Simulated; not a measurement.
**Computed properties of CuCl**

```
Cu Cl
1.0
     3.91000    0.00000    0.00000
    -1.95500    3.38616    0.00000
     0.00000    0.00000    6.42000
Cu Cl
2 2
Direct
  0.33333 0.66667 0.00000
  0.66667 0.33333 0.50000
  0.33333 0.66667 0.38500
  0.66667 0.33333 0.88500
```

Atom numbers follow the list: Cu1, Cu2, Cl3, Cl4.

The cell comes from COD entry 9008865, which wasn't checked; take it as a given geometry.

Levels of theory: DFT, PBEsol, all-electron LAPW, scalar-relativistic; DFT, PBEsol, PAW with the program's default frozen-core files, scalar-relativistic; DFT, PBEsol, all-electron PAW with datasets made for the crystal, scalar-relativistic.

For LAPW: a Γ-centred 12×12×7 k mesh, Fermi–Dirac smearing of 0.03 eV, basis error target 1 meV/atom, no spin polarisation. PAW takes a cutoff of 420 eV at this cell (files made with PBE, cores remade for this functional). The crystal-made all-electron datasets (AE datasets) take a cutoff of 280 eV at this cell. The runs share mesh, smearing and spin set-up. Values come from LAPW unless marked.

```
Band gap                                                                                                               : 0.34 eV, direct at Γ (so small a gap may close at points that the mesh and path miss)
Löwdin charges (with 0.29 e of the cell spilling out of the atomic basis, so their sizes and signs hang on that basis) : Cu1 0.58, Cl3 -0.44 e
Pressure at this cell                                                                                                  : -5.89 GPa
Field gradients Vzz (crystal-made datasets)                                                                            : Cu1 0.91 (η = 0.00), Cl3 -1.03 (η = 0.00) in 10²¹ V/m²
Bader charges (from the PAW run)                                                                                       : Cu1 +0.59, Cl3 -0.59 e
Volume per atom                                                                                                        : 21.25 Å³
```

(1) Predict this quantity. Stress xx, yy, zz (compression positive).

(2) Largest force: what does the calculation give?

Answers

(1) -5.83, -5.83, -5.99 GPa.

(2) 0.00048 Ha/bohr on Cu1.

Run times: 3 timed runs behind this (inputs of 4 atoms) took 58 s to 2.5 min of wall time each, on one thread of Arm Neoverse V2. Launch command: `dft run input.yaml --threads 1 --pin off --max-ram 6144MiB --backend cpu --events-out ev --progress --plain --runs-dir out`. The hosts were shared with other jobs. The program was a development build.
